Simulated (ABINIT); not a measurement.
LiO: single point with PBE

The system is LiO.

```
O Li
1.0
     2.53812    0.00000    0.00000
     0.00000    2.53812    0.00000
     0.00000    0.00000    2.53812
O Li
1 1
Direct
  0.99452 0.00908 0.99971
  0.48069 0.49336 0.50231
```

The cell comes from a database or a generator and needn't be the stable form of this composition.

The cell isn't the ideal one: atoms moved at random, drawn with an rms of 0.05 Å.

```yaml
Program: ABINIT 10.8.3 (patched build)
Task: single point
Functional: PBE
Potentials_or_basis: JTH PAW PBE v2.0
Cutoff: 626 eV
k_mesh: 10 × 10 × 10
Occupations: fermi-dirac, width 0.05 eV
Spin: no spin polarisation
Fine-grid_cutoff: 1224.51 eV
```

The pressure is -4.6 GPa, the largest force is 0.064 eV/Å and the band gap on the k mesh is none (metal or under the smearing width). The valence electrons inside the program's atomic spheres are O 4.39; Li 2.08.

Forces on the atoms (eV/Å):
```
O   -0.045 -0.044  0.008
Li   0.045  0.044 -0.008
```

Stress tensor (GPa, compression positive):
```
-4.57  0.09 -0.02
 0.09 -4.59 -0.02
-0.02 -0.02 -4.52
```

Levels at points of the mesh, in eV from the Fermi level:
| k point | band 2 | band 3 | band 4 | band 5 | band 6 | band 7 |
| --- | --- | --- | --- | --- | --- | --- |
| (0.00, 0.00, 0.00) | -17.60 | -0.19 | -0.19 | -0.19 | 8.63 | 17.16 |
| (0.50, 0.00, 0.00) | -16.77 | -4.20 | 0.39 | 0.39 | 9.50 | 14.68 |
| (0.00, 0.50, 0.00) | -16.77 | -4.20 | 0.39 | 0.39 | 9.50 | 14.69 |
| (0.50, 0.50, 0.00) | -15.77 | -3.66 | -3.66 | 0.78 | 11.85 | 13.94 |
| (0.00, 0.00, 0.50) | -16.77 | -4.20 | 0.39 | 0.39 | 9.51 | 14.67 |
| (0.50, 0.00, 0.50) | -15.77 | -3.66 | -3.66 | 0.78 | 11.91 | 13.95 |
| (0.00, 0.50, 0.50) | -15.77 | -3.66 | -3.66 | 0.78 | 11.89 | 13.95 |
| (0.50, 0.50, 0.50) | -14.97 | -2.30 | -2.30 | -2.30 | 9.72 | 9.73 |

Wall time 48 s on 1 thread of Arm Neoverse V2, on a shared host, peak memory 0.15 GiB.

Caveat: an odd number of electrons without spin polarisation forces a metal; a magnetic or distorted state may lie lower.
